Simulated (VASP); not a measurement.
SrCo2As2 in VASP: convergence with PREC

Crystal: SrCo2As2.

```xyz
5
Lattice="-1.9908 1.9908 5.7244 1.9908 -1.9908 5.7244 1.9908 1.9908 -5.7244" Properties=species:S:1:pos:R:3 pbc="T T T"
Sr    0.0065    0.0028   -0.0003
As   -0.0076   -0.0090    7.4236
As    0.0069    0.0060    4.0101
Co    1.9959   -0.0204    2.8620
Co   -0.0065    2.0089    2.8532
```

The cell is a database's computed one.

The cell isn't the ideal one: atoms moved at random, drawn with an rms of 0.02 Å.

```yaml
Program: VASP 6.6.1
Task: single point
Functional: PBE
Potentials_or_basis: VASP PAW PBE potentials, release 64 (Sr_sv, As, Co)
Cutoff: 520 eV
k_mesh: 7 × 7 × 7
Occupations: methfessel-paxton, width 0.1 eV
Spin: collinear spin, ferromagnetic start
Starting_moments: "[0.0, 0.0, 0.0, 2.0, 2.0] μB"
```

These are the settings of the first run; the series varies PREC, with any setting tied to it.

Hardware: 1 thread of Intel(R) Xeon(R) Platinum 8488C (Sapphire Rapids) (shared host).

| PREC | energy less the tightest run, at zero smearing (meV/atom) | SCF cycles | CPU time (s) | peak memory (GiB) |
| --- | --- | --- | --- | --- |
| Low | -0.68 | 17 | 670 | 0.62 |
| Medium | -0.04 | 17 | 570 | 0.66 |
| Single | timed out after 920 s | - | - | - |
| Normal | 0.00 | 17 | 550 | 0.73 |
| High | timed out after 930 s | - | - | - |
| Accurate | timed out after 960 s | - | - | - |

Against the tightest run, the energy stays within 1 meV/atom from Low on. The tightest run that finished is the yardstick and may itself not be fully converged.
